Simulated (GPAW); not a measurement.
# InAs (P6_3mc) in GPAW: single point with PBE

Aim: the single point of InAs with PBE.

Everything below comes from runs of GPAW 26.7.0. Logs are shortened: lines on timing, memory, paths and dates and some standing lists are left out, and cuts for length are marked. The log counts tension as positive stress, the text compression.

### 1 Starting point

It takes space group P6_3mc (No. 186, hexagonal). The conventional cell has a = 4.311 Å, b = 4.311 Å, c = 7.089 Å, α = 90.00°, β = 90.00°, γ = 120.00°. In (site symmetry 3m) has 4 As at 2.64 to 2.65 Å as nearest neighbours. Around As (site symmetry 3m) lie 4 In at 2.64 to 2.65 Å.

Measurements of this composition are mostly on another form, of space group No. 216.

### 2 Single point, PBE

run.py

```python
from ase import Atoms
from ase.dft.bandgap import bandgap
from ase.io import write
from ase.units import GPa
from gpaw import GPAW, PW

atoms = Atoms(['In', 'In', 'As', 'As'],
              cell=[[4.3113997005, 0.0, 0.0],
                    [-2.1556998503, 3.7337816665, 0.0],
                    [0.0, 0.0, 7.08878558]],
              scaled_positions=[[0.3333333333, 0.6666666667, 0.00058814],
                                [0.6666666667, 0.3333333333, 0.50058814],
                                [0.3333333333, 0.6666666667, 0.37491186],
                                [0.6666666667, 0.3333333333, 0.87491186]],
              pbc=True)

calc = GPAW(mode=PW(450),
            xc='PBE',
            kpts={'size': (6, 6, 3), 'gamma': True},
            occupations={'name': 'fermi-dirac', 'width': 0.05},
            nbands=31,
            maxiter=120,
            txt='gpaw.txt')
atoms.calc = calc
energy = atoms.get_potential_energy()
forces = atoms.get_forces()
stress = atoms.get_stress()
calc.write('gs.gpw')
write('result.traj', atoms)
print(f'Energy: {energy:.6f} eV')
print('Forces (eV/A):')
print(forces.round(4))
print('Stress (GPa):', (stress / GPa).round(3))
print('Fermi level:', round(calc.get_fermi_level(), 4), 'eV')
print(f'Gap: {bandgap(calc)[0]:.4f} eV, direct: {bandgap(calc, direct=True)[0]:.4f} eV')
```

Potentials or basis: GPAW PAW data sets (gpaw-data 1.2.1), pw.

The run is started by

```console
$ OMP_NUM_THREADS=1 python run.py
```

gpaw.txt:

```text
__  _  _
 | _ |_)|_||  |
 |__||  | ||/\| - 26.7.0

Input parameters:
  mode=PW(ecut=450.00000000000006),
  kpts=MonkhorstPack(size=(6, 6, 3), gamma=True),
  maxiter=120,
  nbands=31,
  occupations=Occupations(name='fermi-dirac', width=0.05),
  xc=XC(name='PBE')

Diagonalizing LCAO Hamiltonian
Converting LCAO to pw mode

            As

        As  In

        In

Atoms  # Å, Bohr magnetons
|   | symbol |         x |        y |        z |    initial magnetic moments |
|---|--------|-----------|----------|----------|-----------------------------|
| 0 |     In | -0.000000 | 2.489188 | 0.004169 | ( 0.0000,  0.0000,  0.0000) |
| 1 |     In |  2.155700 | 1.244594 | 3.548562 | ( 0.0000,  0.0000,  0.0000) |
| 2 |     As | -0.000000 | 2.489188 | 2.657670 | ( 0.0000,  0.0000,  0.0000) |
| 3 |     As |  2.155700 | 1.244594 | 6.202063 | ( 0.0000,  0.0000,  0.0000) |

Unit cell  # Å
| periodic |         x |        y |        z |  lengths |     angles |
|----------|-----------|----------|----------|----------|------------|
|      yes |  4.311400 | 0.000000 | 0.000000 | 4.311400 |  90.000000 |
|      yes | -2.155700 | 3.733782 | 0.000000 | 4.311400 |  90.000000 |
|      yes |  0.000000 | 0.000000 | 7.088786 | 7.088786 | 120.000000 |

Number of symmetries: 6
Symmetry operations  # r_c * U_cc + t_c -> r_c
|   | kind |            matrix            |
|---|------|------------------------------|
| 0 |  σ   |  1, 1, 0,  0,-1, 0,  0, 0, 1 |
| 1 |  E   |  1, 0, 0,  0, 1, 0,  0, 0, 1 |
| 2 |  C3  |  0, 1, 0, -1,-1, 0,  0, 0, 1 |
| 3 |  σ   |  0,-1, 0, -1, 0, 0,  0, 0, 1 |
| 4 |  σ   | -1, 0, 0,  1, 1, 0,  0, 0, 1 |
| 5 |  C3  | -1,-1, 0,  1, 0, 0,  0, 0, 1 |

BZ-sampling:
  Number of BZ points: 108
  Number of IBZ points: 17

  Monkhorst-Pack size: [6, 6, 3]
  Monkhorst-Pack shift: [0.08333333333333333, 0.08333333333333333, 0.0]

K-points  # in reciprocal-cell coordinates
|     |                                coordinates |     weight |
|-----|--------------------------------------------|------------|
|   0 | (  0.00000000,   0.00000000,   0.00000000) | 0.00925926 |
|   1 | (  0.00000000,   0.00000000,   0.33333333) | 0.01851852 |
|   2 | (  0.16666667,   0.00000000,  -0.33333333) | 0.05555556 |
|   3 | (  0.16666667,   0.00000000,   0.00000000) | 0.05555556 |
|   4 | (  0.16666667,   0.00000000,   0.33333333) | 0.05555556 |
|   5 | (  0.33333333,  -0.16666667,   0.00000000) | 0.05555556 |
|   6 | (  0.33333333,  -0.16666667,   0.33333333) | 0.11111111 |
|   7 | (  0.33333333,   0.00000000,  -0.33333333) | 0.05555556 |
|   8 | (  0.33333333,   0.00000000,   0.00000000) | 0.05555556 |
|   9 | (  0.33333333,   0.00000000,   0.33333333) | 0.05555556 |
| ... |                                            |            |
|  16 | (  0.50000000,   0.50000000,   0.33333333) | 0.05555556 |

Plane wave coefficients: 2539
Cutoff: 450.00000000000006 eV

Spin-components: 1 (collinear spins)
Bands:           31
Projectors:      22
Spin-degeneracy: 2
Datatype:        complex128

Parallelization:
  kpt:    1
  domain: 1
  band:   1

Density:
  Valence electrons: 36.0
  Components: 1
  Grid points: [24 24 35]
  Charge: 0.0  # |e|

Potential:
  Grid points: [24 24 35]

species:
  In:
    name:    Indium
    Z:       49.0
    valence: 13
    core:    36
    charge:  0.0  # [|e|]
    compensation charges:
      type: gauss
      rc: 0.36  # [Å]
      lmax: 2
    cutoffs:
      filter: 2.09  # [Å]
      core: 2.48  # [Å]
    projectors
    | kind |    occ | energy [eV] | rcut [Å] |
    |------|--------|-------------|----------|
    |   5s |  2.000 |      -8.203 |    1.185 |
    |   5p |  1.000 |      -2.521 |    1.244 |
    |   4d | 10.000 |     -18.629 |    1.148 |
    |    s |        |      19.008 |    1.185 |
    |    p |        |      24.691 |    1.244 |
    |    d |        |       8.583 |    1.148 |

    Using partial waves for In as LCAO basis

  As:
    name:    Arsenic
    Z:       33.0
    valence: 5
    core:    28
    charge:  0.0  # [|e|]
    compensation charges:
      type: gauss
      rc: 0.33  # [Å]
      lmax: 2
    cutoffs:
      filter: 1.87  # [Å]
      core: 2.96  # [Å]
    projectors
    | kind |    occ | energy [eV] | rcut [Å] |
    |------|--------|-------------|----------|
    |   4s |  2.000 |     -14.487 |    1.058 |
    |   4p |  3.000 |      -5.196 |    1.058 |
    |    s |        |      12.725 |    1.058 |
    |    p |        |      22.016 |    1.058 |
    |    d |        |       0.000 |    1.058 |

    Using partial waves for As as LCAO basis

Reference energy: -442956.786521  # eV

eigensolver:
  PPCG
  Converge bands: occupied
  niter=2

density mixing:
  MSR1-Mixer
  Pratt-step length: 0.05
  Maximum mixing coefficient: 0.75
  Old densities: 10
  SVD Regularization: 0.005
  Good broyden scale: 1.0
  Trust region scale: 1.0
  Backstep threshold: 4.0
  History deletion threshold: 6.0
  Fourier metric: weight=20.0, sigma=0.015

occupation numbers:
  Fermi-Dirac:
    width: 0.0500  # eV

poisson solver:
  ecut: 3600.0000000000005  # eV

xc functional:
  name: PBE with 2 nearest neighbor stencil

convergence criteria:
- Maximum [total energy] change in last 3 cyles: 0.0005 eV / valence electron
- Maximum integral of absolute [dens]ity change: 0.0001 electrons / valence electron
- Maximum integral of absolute [eigenst]ate change: 4e-08 eV^2 / valence electron
maximum number of iterations: 120

SCF iterations
|iter     | |      energy | eigst |  dens |
|---------|-|-------------|-------|-------|
|iter:   1| |  -16.153232 | -0.52 |       |
|iter:   2| |  -16.063765 | -2.43 | -1.17 |
|iter:   3| |  -15.723608 | -1.91 | -1.21 |
|iter:   4| |  -15.724977 | -3.35 | -1.80 |
|iter:   5| |  -15.725086c| -4.07 | -2.33 |
|iter:   6| |  -15.725158c| -5.37 | -3.10 |
|iter:   7| |  -15.725167c| -6.33 | -3.56 |
|iter:   8| |  -15.725166c| -7.29 | -4.18c|
|iter:   9| |  -15.725166c| -8.47c| -4.80c|

Converged in 9 steps
Energy contributions relative to reference atoms: (reference = -442956.786521)

Energy contributions:
  Kinetic:          48.399511
  Coulomb:         -45.016507
  Zero:              0.419330
  External:          0.000000
  Xc:              -19.526626
  Entropy:          -0.001749
  Spinorbit:         0.000000
  ----------------------------
  Free energy:     -15.726041
  Extrapolated:    -15.725166

dipole moment: (-0.000006, -0.000009, -20.102429)  # |e|*Ang

Fermi level: 4.589
Eigenvalues  # (at kpt = [0.000, 0.000, 0.000])
| band index |      eig [eV] | occ [0-2] |
|------------|---------------|-----------|
|          0 |        -9.825 |     2.000 |
|        ... |               |           |
|         11 |        -5.759 |     2.000 |
|         12 |        -1.089 |     2.000 |
|         13 |         3.563 |     2.000 |
|         14 |         3.563 |     2.000 |
|         15 |         4.234 |     1.998 |
|         16 |         4.481 |     1.793 |
[... 8 lines left out ...]
|         25 |        11.746 |     0.000 |
|         26 |        12.119 |     0.000 |
|        ... |               |           |
|         30 |        13.974 |     0.000 |

No gap
No difference between direct/indirect transitions

Forces  # eV/Ang
|        x |       y |        z |
|----------|---------|----------|
| -0.00000 | 0.00000 |  0.01583 |  # In   0
|  0.00000 | 0.00000 |  0.01555 |  # In   1
| -0.00000 | 0.00000 | -0.01586 |  # As   2
|  0.00000 | 0.00000 | -0.01547 |  # As   3

Stress tensor  # eV/Ang^3
|         x |         y |         z |
|-----------|-----------|-----------|
| -0.005217 | -0.000000 |  0.000000 |
| -0.000000 | -0.005217 |  0.000000 |
|  0.000000 |  0.000000 | -0.004884 |

# Writing to gs.gpw (mode='')
```

Run time: 29 s. Hardware: 1 thread of Arm Neoverse V1, shared host; peak memory 0.18 GiB.

Results:

| Quantity | Value |
| --- | --- |
| Free energy | -15.7260 eV |
| Pressure | 0.8 GPa |
| Largest force | 0.016 eV/Å |
| Band gap on the k mesh | none (metal or under the smearing width) |

Forces on the atoms (eV/Å):
```
In   0.000  0.000  0.016
In   0.000  0.000  0.016
As   0.000  0.000 -0.016
As   0.000  0.000 -0.015
```

Levels at points of the mesh, in eV from the Fermi level:
```tsv
k point	band 14	band 15	band 16	band 17	band 18	band 19	band 20	band 21	band 22	band 23
(0.00, 0.00, 0.00)	-1.03	-1.03	-0.36	-0.11	-0.01	-0.01	0.66	3.71	3.71	4.00
(0.50, 0.50, 0.00)	-5.01	-3.39	-2.27	-1.91	-1.01	1.61	2.01	3.60	4.60	5.27
```

Caveat: the cutoff is short for stress and forces, so pressures can be off by a GPa or more; this crystal is a semiconductor, whose small gap the functional closes, so the metal is an error of the method.
